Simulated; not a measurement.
# Convergence test, YOF

Method: DFT PBE, scalar-relativistic, plane waves, PAW.

```cif
data_structure
_symmetry_space_group_name_H-M 'P 1'
_symmetry_Int_Tables_number 1
_cell_length_a 3.7532
_cell_length_b 3.7720
_cell_length_c 5.5926
_cell_angle_alpha 89.636
_cell_angle_beta 91.451
_cell_angle_gamma 91.340
_cell_volume 79.13
loop_
_atom_site_label
_atom_site_type_symbol
_atom_site_fract_x
_atom_site_fract_y
_atom_site_fract_z
_atom_site_occupancy
Y1 Y 0.44874 0.98599 0.72876 1
Y2 Y 0.97582 0.49592 0.31964 1
O1 O 0.96318 0.02409 0.50231 1
O2 O 0.51367 0.45845 0.50989 1
F1 F 0.51335 0.48590 0.00808 1
F2 F 0.04094 0.94281 0.99817 1
```

| Quantity | Value |
| --- | --- |
| plane-wave cutoff | 420 eV |
| occupation rule | Gaussian smearing, 0.02 eV |
| spin treatment | unpolarised |

The atoms stay fixed while the k-point mesh is varied. ΔE is the energy extrapolated to zero smearing, less that of the reference run (6×6×4). The cell was strained and its atoms displaced at random, so that forces don't vanish. The meshes are Γ-centred. Pressure is positive in compression.

Times are rough; the reference took 15 s on 1 thread of Intel(R) Xeon(R) Processor @ 2.70GHz (shared host), peak memory 0.42 GiB.

Problem. One run gave ΔE = -118 meV/atom and P = 3.50 GPa. Which k-point mesh did it use, of 1×1×1, 2×2×1, 4×4×2, 4×4×4?

Solution. 1×1×1. All runs:

| mesh | ΔE (meV/atom) | P (GPa) | largest change of a force component (eV/Å) | gap on mesh (eV) | irreducible points | wall time (s) |
| --- | --- | --- | --- | --- | --- | --- |
| 1×1×1 | -118 | 3.50 | 1.024 | 5.445 | 1 | 1.3 |
| 2×2×1 | 71.8 | 12.09 | 0.184 | 4.748 | 4 | 1.3 |
| 4×4×2 | 0.58 | 10.97 | 0.003 | 4.819 | 20 | 3.6 |
| 4×4×4 | 0.06 | 10.96 | 0.001 | 4.820 | 36 | 9.1 |
| 6×6×4 | 0.00 | 10.96 | 0.000 | 4.820 | 76 | 15 |